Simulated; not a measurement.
## TaS2: equation of state with PBEsol

TaS2:

```
CELL_PARAMETERS angstrom
1.66881 0.96349 6.32841
-1.66881 0.96349 6.32841
0.00000 -1.92698 6.32841
ATOMIC_POSITIONS crystal
Ta 0.16675 0.16675 0.16675
S 0.41845 0.41845 0.41845
S 0.58181 0.58181 0.58181
```

Measurements of this composition are mostly on another form, of space group No. 194.

```json
{
  "Program": "unnamed code",
  "Task": "equation of state",
  "Functional": "PBEsol",
  "Potentials or basis": "built-in PAW",
  "Cutoff": "420 eV",
  "Density cutoff": "1680 eV",
  "k mesh": "9 × 9 × 9",
  "Occupations": "fermi-dirac, width 0.05 eV",
  "Spin": "no spin polarisation"
}
```

* Equilibrium volume: 19.91 Å³/atom
* Bulk modulus at fixed shape and positions: 132 GPa
* Pressure derivative of the bulk modulus: 4.2

Energy against volume, from the lowest point:
| volume (Å³/atom) | energy (meV/atom) |
| --- | --- |
| 19.130 | 13.61 |
| 19.537 | 3.02 |
| 19.944 | 0.00 |
| 20.351 | 3.78 |
| 20.758 | 13.69 |
| 21.165 | 29.09 |
| 21.572 | 49.42 |

All runs of the series together: 41 s on 2 threads of Intel(R) Xeon(R) Processor @ 2.70GHz, with other jobs on the host.

Caveat: the cell was scaled at fixed shape and fractional positions, which overstates the stiffness of a crystal with free parameters, most of all of layers and chains. Spin-orbit coupling is left out, which matters for the levels of Ta.
